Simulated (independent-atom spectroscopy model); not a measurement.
**HgBi₂S₄: neutron scattering length density**

Material: HgBi₂S₄, density 6.999 g/cm³ (from a cell in the Crystallography Open Database). Computed from tabulated neutron scattering lengths and cross sections; absorption goes as the wavelength, and magnetic scattering is left out.

Input settings:

```yaml
task: "neutron"
elements: ["Hg", "Bi", "S"]
counts: [1, 2, 4]
density: 6.999   # g/cm^3
wavelength: 1.54   # A
hydrogen: "none present"
```

Wavelength 1.54 Å.

| Property | Result |
| --- | --- |
| Scattering length density | 2.32 × 10⁻⁶ Å⁻² |
| Critical q | 0.0108 Å⁻¹ |
| Absorption coefficient | 1.81 cm⁻¹ |
| Incoherent coefficient | 0.0375 cm⁻¹ |
| N × coherent cross section (no crystal structure) | 0.240 cm⁻¹ |
| 1/e length, absorption and incoherent | 5.41 mm |
| X-ray scattering length density at Cu Kα (rₑNΣf₁, Henke) | 47.7 × 10⁻⁶ Å⁻² |
